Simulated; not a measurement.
# One structure type, 3 elements: Al2S3O12, Sc2S3O12, La2S3O12

Level of theory: DFT, PBE, plane waves and PAW, scalar-relativistic, 420 eV cutoff. The cells come from the COD and the Materials Project (computed, not necessarily observed phases), with the atoms as given or relaxed (PBE, cell held). Calculated pressures reach 4 GPa in size and forces 0.4 eV/Å in them. Spin–orbit coupling is left out, which moves gradients at and beside heavy atoms (La) by some per cent and at some sites by far more. All compounds take space group R-3c with the same Wyckoff sites and nearly the same cell shape, and differ in the element M (Al, Sc, La). Sites are named by their Wyckoff letter. V_zz in 10²¹ V/m².

(1) Rank the compounds by |V_zz| at S on e, smallest first.
A. Al2S3O12 (MP; edges in Å 8.271, 21.474; 4 O at 1.47–1.48 Å)
B. La2S3O12 (MP; edges in Å 9.684, 24.606; 4 O at 1.48–1.49 Å)
C. Sc2S3O12 (COD, relaxed; edges in Å 8.707, 22.470; 4 O at 1.48 Å)

## Answers

(1) B (0.42), C (1.06), A (1.93).

Timing: 3 timed runs behind this (inputs of 34 atoms) took 86 s to 6.5 min of wall time each, on one thread of various Arm Neoverse and Intel Xeon processors. The hosts were shared, and the program was a development build.
